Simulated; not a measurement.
Write the native input for the program that does the following.

```
Task                : single point
Functional          : PBE
Potentials or basis : all-electron LAPW, scalar-relativistic
Cutoff              : 168 eV (chosen from the basis error)
Basis error allowed : 0.001 eV/atom
k mesh              : 8 × 8 × 8
Occupations         : gaussian, width 0.023 eV
Spin                : no spin polarisation
```

Crystal: LaS.

```
CELL_PARAMETERS angstrom
0.00000 2.92700 2.92700
2.92700 0.00000 2.92700
2.92700 2.92700 0.00000
ATOMIC_POSITIONS crystal
La 0.00000 0.00000 0.00000
S 0.50000 0.50000 0.50000
```

The input as run:

input.yaml

```yaml
crystal:
  lattice:
    - [0.0, 2.927, 2.927]
    - [2.927, 0.0, 2.927]
    - [2.927, 2.927, 0.0]
  atoms:
    - { symbol: La, position: [0.0, 0.0, 0.0] }
    - { symbol: S, position: [0.5, 0.5, 0.5] }
kpoints:
  mp_grid: { grid: [8, 8, 8] }
scf:
  occupations: { method: gaussian, width: 0.023 }
hamiltonian:
  xc: pbe
  pseudopotentials: { kind: all_electron, lapw: { basis_error: 0.001 } }
output:
  forces: true
  stress: true
  eigenvalues: true
```

Potentials or basis: all-electron LAPW, scalar-relativistic.

Run with:

```console
$ dft run input.yaml --threads 2 --pin off --max-ram 6144MiB --backend cpu --events-out ev --progress --plain --runs-dir out
```

Results of the run:

```json
{
  "Pressure": "1.3 GPa",
  "Band gap on the k mesh": "none (metal or under the smearing width)"
}
```

Run time: 4 s on 2 threads of Arm Neoverse V1 (shared host), peak memory 0.27 GiB.
